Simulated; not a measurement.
Runs of the program on HfTe2. It takes space group P-3m1 (No. 164, trigonal). The conventional cell has a = 3.992 Å, b = 3.992 Å, c = 7.032 Å, α = 90.00°, β = 90.00°, γ = 120.00°. Hf (site symmetry -3m) has 6 Te at 2.89 Å as nearest neighbours. Te (site symmetry 3m) has 3 Hf at 2.89 Å as nearest neighbours. The cell is a database's computed one.

```csv
task,level,cell,points for each segment of the path,gap on the mesh (eV),pressure (GPa),relaxed volume (Å³/atom),largest force (eV/Å)
relaxation of cell and atoms,revPBE,relaxed,-,none,0.0,41.81,0.01
relaxation of cell and atoms,PBEsol,relaxed,-,none,0.0,28.67,-
band structure,revPBE,as given,14,none,(a),-,0.29
band structure,BLYP,as given,14,none,(b),-,0.37
band structure,PBEsol,as given,14,none,-2.0,-,0.01
```

Alike in all rows: potentials or basis built-in PAW; no spin polarisation; k mesh 8 × 8 × 4; cutoff (eV) 420; smearing fermi-dirac 0.05 eV.

Problem. Fill in the values left out.

Solution. (a) 1.9; (b) 3.9.

Caveats: the PAW data sets come from PBE, with cores solved anew for the run's functional, which leaves a small shift of forces and pressure; this functional lacks dispersion, which binds the layers, so the pressure and a relaxed spacing across them are unreliable (some runs); spin-orbit coupling is left out, which moves the levels of the heavy elements (some runs); the plane-wave basis is chosen anew once the cell has moved, so the energies of steps on either side of that aren't comparable (some runs); the volume moved by over 15 % (some runs); this functional lacks dispersion, which binds the layers, so the pressure and a relaxed spacing across them are unreliable, and here the layers came unbound (some runs).

A k mesh can miss the band edges, and the runs leave out spin-orbit coupling on Hf, Te.

A gap of «none» marks a metal or a gap under the smearing width.

Wall times with 3 atoms in the input: BLYP band structure, 7.4 s; PBEsol band structure, 7.7 s; revPBE band structure, 12 s; PBEsol cell relaxation, 23 s; revPBE cell relaxation, 59 s. They ran on 2 threads of Intel Xeon at 2.7 GHz. Launch command: `dft run input.yaml --threads 2 --pin off --max-ram 5632MiB --backend cpu --events-out ev --progress --plain --runs-dir out`. Each time covers all that its run computed. The hosts were shared with other jobs. The program was a development build.
